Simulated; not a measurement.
**MnAu: a single-point run**

The task is a single-point run on MnAu. The structure is shown as the input types it.

Computed with an electronic-structure code (DFT, r2SCAN, all-electron LAPW, scalar-relativistic, unless a step's input says otherwise).

1 further run of the same task is left out (set aside as unsound or not needed).

### 1 Starting point

The structure is cubic, space group Pm-3m (No. 221). Conventional cell: a = 2.566 Å, b = 2.566 Å, c = 2.566 Å, α = 90.00°, β = 90.00°, γ = 90.00°. Mn (site symmetry m-3m) has 8 Au at 2.22 Å as nearest neighbours. Au (site symmetry m-3m) has 8 Mn at 2.22 Å as nearest neighbours.

As a file:

```cif
data_structure
_symmetry_space_group_name_H-M 'P 1'
_symmetry_Int_Tables_number 1
_cell_length_a 2.5662
_cell_length_b 2.5662
_cell_length_c 2.5662
_cell_angle_alpha 90.000
_cell_angle_beta 90.000
_cell_angle_gamma 90.000
_cell_volume 16.90
loop_
_atom_site_label
_atom_site_type_symbol
_atom_site_fract_x
_atom_site_fract_y
_atom_site_fract_z
_atom_site_occupancy
Mn1 Mn 0.50000 0.50000 0.50000 1
Au1 Au 0.00000 0.00000 0.00000 1
```

### 2 The run

The input, input.yaml:

```yaml
crystal:
  lattice:
    - [2.56620646, 0.0, 0.0]
    - [0.0, 2.56620646, 0.0]
    - [0.0, 0.0, 2.56620646]
  atoms:
    - { symbol: Mn, position: [0.5, 0.5, 0.5], spin: 4.0 }
    - { symbol: Au, position: [0.0, 0.0, 0.0] }
magnetization:
  spin_polarized: true
kpoints:
  mp_grid: { grid: [13, 13, 13] }
scf:
  occupations: { method: tetrahedron }
  max_iter: 75
hamiltonian:
  xc: r2scan
  pseudopotentials: { kind: all_electron, lapw: { basis_error: 0.001 } }
output:
  forces: true
  stress: true
  eigenvalues: true
```

Command:

```console
$ dft run input.yaml --threads 1 --pin off --max-ram 3072MiB --backend cpu --events-out ev --progress --plain --runs-dir out
```

The program printed, cut to the lines that bear on the results:

```text
Warning: output.forces, output.stress, relax.cell or npt_langevin: where a Kohn–Sham band that disperses or a degenerate level is filled in part under the method tetrahedron, the forces or the stress that this run publishes need not agree with its energy (scf.occupations.method in the [...]
LAPW: plane waves up to 10.528 Å⁻¹, error target 1.0e-3 eV per atom; small_component_spin mean_spin; Mn in spheres of 1.072 Å, 15 of its electrons in bands, Dirac shells []; Au in spheres of 1.150 Å, 49 of its electrons in bands, Dirac shells []
[...]
Pseudopotentials: kind: all_electron
Pseudopotential: Mn, LAPW, valence charge 15, Koelling and Harmon's equation, gaussian nucleus
Pseudopotential: Au, LAPW, valence charge 49, Koelling and Harmon's equation, gaussian nucleus
Functional definition: r2SCAN
[...]
davidson cushion auto → on  (no smearing: the cushion is to keep the highest requested band from converging to the state above it; pin scf.eigensolver.cushion to override)
Crystal: 2 atoms, lattice volume = 16.900 Å³
Basis set: ecut = 422.29196262068956 eV, 341 PW (Γ), exchange–correlation at level 3
Bands: 41, of which v1, the nominal top of the filled ones, is band 32 counted from 1 (31 counted from 0)
Symmetry: 48 space group operations
Space group: Pm-3m (ITA 221), of the structure as read, at distance tolerance 2.6e-5 Å
Magnetic group: BNS 221.92 (UNI 1594), of the structure as read, at distance tolerance 2.6e-5 Å
k-points: 84 of 2197
[...]
Starting moments: Σ|m| = 4 μB on 1 of 2 sites
[...]
the basis was enlarged: its passes take 5.0 MiB over the memory plan, 2 of 2 planned eigensolver slots
[...]
SCF iter   5: F=—  HF=-548809.498112 eV  |F-HF|=—  |Δ(HF+E_count)|=   5.32e-5  Δρ=1.15e-4 (↑1.14e-4 ↓1.15e-4)  dr2=1.51e-7  dr2_τ=1.47e-5  dr2_m=2.00e-6  M=0.017 μB ∫|m|=0.017 μB  ethr=2.33e-10  ⟨swp⟩=3.3  Hψ=34931  notcnv=0
an SCF towards Hund's moment on open shells that bore less, with the run's symmetry operations kept, reached no lower state that the run goes on to. This is no proof of a minimum
WARN: the starting moments were not kept: the SCF closed with an absolute magnetisation of 6.0e-5 μB, where they sum to 4 μB in size (1 site). That is at most 0.1 of that sum. Measured as dr2_m measures the in/out step, that magnetisation stands 1.0e-9 eV from none, at or under the [...]
this state was not tested for a lower state beside it, because cold or Methfessel-Paxton smearing, or corrected tetrahedra, fill the levels in a way that the test cannot read (fill_not_monotonic; see scf.lower_state_search)
SCF converged after 28 iterations
Magnetization: -0.0001 μB (32.0000 up, 32.0000 down)
Absolute magnetization: 0.0001 μB (∫|ρ↑−ρ↓|)
Spin contamination: 0.0000 ħ² per cell (⟨S²⟩ above its minimum at these occupations)
Per-site moments (μB) at R_I (Å): [(-4.6145571428013454e-5, 1.0723215198203628), (-1.130747057231929e-5, 1.1500784327790317)]
Free energy (F): -548809.465311 eV
[...]
E sigma→0 (E₀):  -548809.465311 eV
Entropy (-TS):   -0.000059 eV (-0.030 meV/atom)
Fermi energy:    41.953606 eV
[...]
--- Forces (eV/Å), atoms counted from 1 ---
  atom   1  Mn    -0.00000000     0.00000000     0.00000000
  atom   2  Au    -0.00000000     0.00000000    -0.00000000
[...]
--- Stress (GPa, compression-positive) ---
      370.456800       0.000000       0.000000
        0.000000     370.456800       0.000000
        0.000000       0.000000     370.456800
  P = ⅓ Tr σ = 370.4568 GPa (3704.568 kbar)
--- Band table (eV; the first three rows and the last of 168) ---
[...]
```

It took 4.9 min on 1 thread, shared host.

### 3 Checking the result

This run ends as converged, with warnings (band table not solved further, seeded moment not kept, stability check not made). It gives a pressure of 370 GPa, which is large; a structure far from rest gives such values too, whatever the setting.

All distances are much too short, so cores begin to overlap. The shortest distance in the input is 2.22 Å, between atoms 1 (Mn) and 2 (Au).

Remedy: restore the intended size.

### 4 Second run, to compare

Besides the cure, the input differs in scf.max_iter.

input.yaml: that of step 2 with these lines changed.

```diff
@@ -2,5 +2,5 @@
   lattice:
-    - [2.56620646, 0.0, 0.0]
-    - [0.0, 2.56620646, 0.0]
-    - [0.0, 0.0, 2.56620646]
+    - [3.20775807, 0.0, 0.0]
+    - [0.0, 3.20775807, 0.0]
+    - [0.0, 0.0, 3.20775807]
   atoms:
@@ -14,3 +14,2 @@
   occupations: { method: tetrahedron }
-  max_iter: 75
 hamiltonian:
```

Command:

```console
$ dft run input.yaml --threads 1 --pin off --max-ram 3072MiB --backend cpu --events-out ev --progress --plain --runs-dir out
```

Excerpt of the output:

```text
[...]
Basis set: ecut = 251.90268030944299 eV, 305 PW (Γ), exchange–correlation at level 3
[...]
Magnetic group: BNS 221.92 (UNI 1594), of the structure as read, at distance tolerance 3.2e-5 Å
k-points: 84 of 2197
[...]
SCF iter   1: F=—  HF=-548820.577644 eV  |F-HF|=—  |Δ(HF+E_count)|=         —  Δρ=2.37e-2 (↑2.37e-2 ↓2.34e-2)  dr2=1.23e0  dr2_τ=2.02e0  dr2_m=6.76e-3  M=4.068 μB ∫|m|=4.160 μB  β_m=1.00  ethr=2.12e-3  ⟨swp⟩=2.0  Hψ=40555  notcnv=0
preconditioner: auto → Kerker (q_TF=auto, 2.997 Å⁻¹)  [metal: no gap  n_scr=18 (ndim 8)  ℏωp=27.4 eV  f_vac=0.000]
[...]
SCF iter   2: F=—  HF=-548820.079374 eV  |F-HF|=—  |Δ(HF+E_count)|=   4.98e-1  Δρ=1.28e-2 (↑5.25e-3 ↓1.28e-2)  dr2=6.05e-2  dr2_τ=2.85e-1  dr2_m=1.52e-2  M=4.265 μB ∫|m|=4.442 μB  β_m=1.00  ethr=1.04e-4  ⟨swp⟩=2.0  Hψ=32647  notcnv=0  κ⁻¹=1.0e0(r=1)
[...]
SCF iter  14: F=—  HF=-548820.062909 eV  |F-HF|=—  |Δ(HF+E_count)|=   3.10e-7  Δρ=9.57e-6 (↑9.57e-6 ↓9.51e-6)  dr2=1.56e-7  dr2_τ=3.25e-8  dr2_m=1.96e-11  M=4.329 μB ∫|m|=4.565 μB  β_m=1.20  ethr=7.78e-10  ⟨swp⟩=3.3  Hψ=21552  notcnv=0  κ⁻¹=1.0e-5(r=8)
SCF iter  15: F=-548820.062909 eV  HF=-548820.062909 eV  |F-HF|=3.41e-8  |Δ(HF+E_count)|=   8.38e-9  Δρ=5.66e-6 (↑5.55e-6 ↓5.66e-6)  dr2=3.79e-8  dr2_τ=1.18e-9  dr2_m=1.00e-11  M=4.329 μB ∫|m|=4.565 μB  ethr=2.69e-10  ⟨swp⟩=3.5  Hψ=21834  notcnv=0
[...]
SCF converged after 15 iterations
Magnetization: 4.3294 μB (31.1647 up, 26.8353 down)
[...]
Free energy (F): -548820.062909 eV
[...]
E sigma→0 (E₀):  -548820.062909 eV
[...]
Fermi energy:    20.019898 eV
[...]
  P = ⅓ Tr σ = 0.4813 GPa (4.813 kbar)
[...]
```

Run time: 67 s. Hardware: 1 thread, shared host.

| run | ending | energy change | pressure (GPa) | abs. moment (μB) | force (eV/Å) | cycles | time |
| --- | --- | --- | --- | --- | --- | --- | --- |
| first try | converged | +5.30 eV/atom | 370.5 | 0.00 | 0.00 | 28 | 4.9 min |
| second try | converged | 0 | 0.5 | 4.57 | 0.00 | 15 | 67 s |

### 5 Results

| quantity | value |
| --- | --- |
| first try | converged, 28 SCF cycles |
| fault in the input | structure squeezed |
| second try | converged, 15 SCF cycles |
| total energy | -548820.0629 eV |
| pressure | 0.48 GPa |
| absolute moment | 4.57 μB |
| largest force | 0.000 eV/Å |

What this shows: Both runs converge, but the first lies +5.30 eV/atom from the second; on mending, the pressure goes from 370.5 to 0.5 GPa, the absolute moment goes from 0.00 to 4.57 μB. Only the second answers the question as it was meant.
